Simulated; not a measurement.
## Si3N4 with arsenic replacing N — gradients around a point defect

Defect: arsenic replacing N, neutral cell, 42 atoms; a supercell of Si3N4 (space group P6_3/m) built from an entry of the Crystallography Open Database (COD; perhaps a calculated or model structure), with the ions relaxed around the defect (PBE).

```cif
data_Si18AsN23
_symmetry_space_group_name_H-M 'P-6'
_symmetry_Int_Tables_number 174
_cell_length_a 7.6044
_cell_length_b 7.6044
_cell_length_c 8.7189
_cell_angle_alpha 90.000
_cell_angle_beta 90.000
_cell_angle_gamma 120.000
loop_
_atom_site_label
_atom_site_type_symbol
_atom_site_symmetry_multiplicity
_atom_site_Wyckoff_symbol
_atom_site_fract_x
_atom_site_fract_y
_atom_site_fract_z
Si1 Si 3 j 0.7912 0.1393 0.0000
Si2 Si 6 l 0.7656 0.1724 0.3353
Si4 Si 6 l 0.5910 0.7600 0.1716
Si5 Si 3 k 0.5918 0.7623 0.5000
N19 N 3 j 0.0423 0.3244 0.0000
N20 N 6 l 0.0242 0.3435 0.3356
N22 N 6 l 0.7176 0.0191 0.1755
N23 N 3 k 0.7069 0.0255 0.5000
As As 1 e 0.6667 0.3333 0.0000
N38 N 2 i 0.6667 0.3333 0.3403
N40 N 2 h 0.3333 0.6667 0.1666
N41 N 1 d 0.3333 0.6667 0.5000
```

One atom of each set is listed.

Computed with an electronic-structure code: DFT, PBE, plane waves and PAW, scalar-relativistic, 420 eV cutoff, Γ-centred 3×3×2 k-points, Fermi–Dirac smearing 0.01 eV.

Conventions: |V_zz| ≥ |V_yy| ≥ |V_xx|, η = (V_xx − V_yy)/V_zz, C_Q = eQV_zz/h.

Moments used: Q(75As) = 311.0 mb; Q(14N) = 20.44 mb. A dash for C_Q marks nuclei without such a moment.

The last gradient column comes from a run on the pure host: its own cell of 14 atoms at the same lattice, PBE, 4×4×10 k-points, ions relaxed with PBE. Small differences can come from the two k-meshes. Its pressure is 6 GPa.

Problem. What gradients do the nuclei at and around the defect feel?

Solution. The run is not spin-polarised.

```tsv
site	atoms alike	distance (Å)	V_zz (10²¹ V/m²)	η	C_Q (MHz)	V_zz (η) in the pure host
As	1	0.00	-15.60	0.00	-117	N -4.89 (0.00)
Si1	3	2.11	-1.39	0.74	–	0.97 (0.42)
N19	3	2.89	-4.33	0.24	-2.14	-4.94 (0.07)
N38	2	2.97	-5.23	0.00	-2.59	-4.89 (0.00)
N22	6	3.02	-4.31	0.39	-2.13	-4.94 (0.07)
Si2	6	3.40	-1.60	0.69	–	0.97 (0.42)
Si4	6	3.87	1.72	0.02	–	0.97 (0.42)
N20	6	3.97	-4.86	0.13	-2.40	-4.94 (0.07)
N40	2	4.62	-5.02	0.00	-2.48	-4.89 (0.00)
Si5	3	5.64	0.70	0.56	–	0.97 (0.42)
N41	1	6.19	-4.64	0.00	-2.30	-4.89 (0.00)
```

The nearest sites are listed, then the nearest (where missing) and the farthest of each element: 11 of 12 sites, with |V_zz| up to 4.81 on the others.

Against the pure host, among the host's own atoms, the gradient tensor moves most on N19 at 2.89 Å, by 2.66 along its most changed direction (V_zz from -4.94 to -4.33); on N41, the farthest listed (6.19 Å), it moves by 0.25. On Si1 and Si2 the largest value lies along another axis than in the host, so the two V_zz can't be compared directly.

The impurity has 3 Si at 2.11 Å.

The defect repeats with the cell of 42 atoms, so it feels its images. N40, Si5 and N41 lie about as near to a second image as to the first, so V_zz and η there (zeros too) aren't those beside a lone defect. The relaxation keeps the site symmetry -6 of the start, so the impurity can't leave its site; a start off the site could end lower. The cell keeps the host's lattice, and with the defect in it the PBE pressure is 14 GPa.

The relaxation (7 steps) took 4.2 min of wall time (4.2 min of CPU time) and 0.94 GiB at its peak, on 1 thread of Arm Neoverse V2 (aarch64; 8 cores open to the job, memory cap 3.0 GiB, no GPU), a shared host with a load of 0.7 a core.
